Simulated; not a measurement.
Runs of the program on Al. Symmetry: P6_3/mmc, No. 194, hexagonal system. The conventional cell has a = 2.812 Å, b = 2.812 Å, c = 4.867 Å, α = 90.00°, β = 90.00°, γ = 120.00°. Around Al (site symmetry -6m2) lie 12 Al at 2.81 to 2.93 Å. This isn't the form of Al at room conditions, which is fcc.

```tsv
level	cell	target pressure (GPa)	gap on the mesh (eV)	pressure (GPa)	relaxed volume (Å³/atom)
PBEsol	relaxed	0	none	0.0	16.32
PBEsol+D3(BJ)-ATM	relaxed	-	none	0.0	15.75
PBEsol	relaxed to 20 GPa	20	none	20.0	-
PBEsol+D3(BJ)	relaxed	-	none	0.0	(a)
PBEsol+D4	relaxed	-	none	0.0	15.94
PBEsol	relaxed to 2 GPa	2	none	2.0	-
PBEsol	relaxed	-	none	0.0	16.32
PBEsol	relaxed to 10 GPa	10	none	10.0	-
```

Alike in all rows: task relaxation of cell and atoms; potentials or basis built-in PAW; no spin polarisation; k mesh 11 × 11 × 6; cutoff (eV) 420; smearing fermi-dirac 0.05 eV.

Q: Fill in the values left out.

A: (a) 15.69.

Caveats: the plane-wave basis is chosen anew once the cell has moved, so the energies of steps on either side of that aren't comparable; the PAW data sets come from PBE, with cores solved anew for the run's functional, which leaves a small shift of forces and pressure; pairwise dispersion overbinds metals, which lowers pressure and volume (some runs); the volume moved by over 15 % (some runs).

A gap of «none» marks a metal or a gap under the smearing width.

Run times: 8 timed runs behind this (inputs of 2 atoms) needed 3.7 to 5.7 s of wall time each (median 4 s), on 2 threads of AMD EPYC 7R43 (Zen 3). Of these: PBEsol cell relaxation (5 runs), 3.7 to 5.7 s each; PBEsol+D3(BJ) cell relaxation, 4 s; PBEsol+D4 cell relaxation, 4.4 s. This isn't a like-for-like benchmark. The hosts were shared with other jobs. The program was a development build.
